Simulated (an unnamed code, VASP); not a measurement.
**LiHS: VASP beside the unnamed code**

```xyz
12
Lattice="6.1493 0.0000 0.0000 0.0000 3.9379 0.0000 0.0000 0.0000 7.8337" Properties=species:S:1:pos:R:3 pbc="T T T"
Li    1.5384    1.9709    5.8640
Li    4.6108    1.9670    1.9471
Li    4.6108    1.9709    5.8640
Li    1.5384    1.9670    1.9471
H     0.0000    3.8823    3.3993
H     0.0000    0.0556    7.3162
H     3.0746    0.4902    7.8308
H     3.0746    3.4478    3.9140
S     3.0746    1.8377    7.8323
S     3.0746    2.1003    3.9154
S     0.0000    3.9284    2.0531
S     0.0000    0.0095    5.9700
```

Alike in both runs: task electric field gradients; functional PBE; k mesh 5 × 7 × 4; occupations fermi-dirac, width 0.02 eV; no spin polarisation.

```csv
,VASP,unnamed code
version,VASP 6.6.1,unnamed code
potentials or method,"VASP PAW PBE potentials, release 64 (Li_sv, H, S)","plane-wave PAW, scalar-relativistic"
plane-wave cutoff (eV),520,420
valence electrons in the cell,40,40
```

```csv
,VASP,unnamed code,unnamed code less VASP
gap on the k mesh at the Fermi level (eV),3.55,3.52,-0.031
rms of the force components (eV/Å),0.048,0.082,+0.0346
Vzz of the field gradient on the site that differs most (V/Å²),167.4,174.2,+6.80
```

Atom by atom the forces differ by 0.035 eV/Å (rms over components). With one functional, cell and mesh, what is left measures potentials, basis and numerics.

Caveats: an odd mesh through Γ misses points on the zone boundary, where band edges often lie. PBE gaps usually lie below the measured ones, often by a third to a half.

Time and hardware:

- unnamed code: 43 s of wall time on 1 thread of an Arm Neoverse N1, started by `dft run input.yaml --threads 1 --pin off --max-ram 2560MiB --backend cpu --events-out ev --progress --plain --runs-dir out`.

Each time is that of a single run on a host shared with other jobs, which can slow it. A time includes anything else that the run computed. The unnamed code was a development build. These times show the scale of the cost.
